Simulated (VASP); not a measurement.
Crystal: SrMn2As2.

```
Sr Mn As
1.0
     4.07631    0.00000    0.00000
    -2.03815    3.53019    0.00000
     0.00000    0.00000    7.35147
Sr Mn As
1 2 2
Cartesian
  0.0000 0.0000 0.0000
  2.0382 1.1767 2.8500
  0.0000 2.3535 4.5014
  2.0382 1.1767 5.2780
  0.0000 2.3535 2.0734
```

The cell is a database's computed one.

Base run:

| Property | Result |
| --- | --- |
| Program | VASP 6.6.1 |
| Functional | PBEsol |
| Potentials or basis | VASP PAW PBE potentials, release 64 (Sr_sv, Mn_sv, As_d) |
| Cutoff | 600 eV |
| k mesh | 9 × 9 × 5 |
| Occupations | fermi-dirac, width 0.05 eV |
| Spin | collinear spin, ferromagnetic start |
| Starting moments | [0.0, 3.5, 3.5, 0.0, 0.0] μB |

Its results: band gap on the k mesh none (metal or under the smearing width); pressure -5.0 GPa; net moment 5.65 μB per cell; site moments Sr +0.00; Mn +2.65; As -0.13 μB; largest force 0.359 eV/Å.

**Question.** The run is repeated on the same cell with these changes: potentials or basis from VASP PAW PBE potentials, release 64 (Sr_sv, Mn_sv, As_d) to VASP PAW PBE potentials, release 64 (Sr_sv, Mn, As); cutoff from 600 eV to 500 eV; valence electrons from 70 to 34. What comes out?

**Answer.** Band gap on the k mesh none (metal or under the smearing width); pressure -4.2 GPa; net moment 5.65 μB per cell; site moments Sr +0.00; Mn +2.78; As -0.11 μB; largest force 0.325 eV/Å.

Caveats: the PAW data sets were made with another functional, which shifts forces and pressure a little; only a ferromagnetic start was run, and an antiferromagnetic order may lie lower in energy.

Run times: of two timed runs behind this (inputs of 5 atoms), the shorter took 8.4 min of wall time and the longer 19 min, on one MPI rank of Intel Xeon Platinum 8559C (Emerald Rapids). Launch command: `mpirun -np 1 vasp_std > vasp.out`. The hosts were shared, so the times are rough.
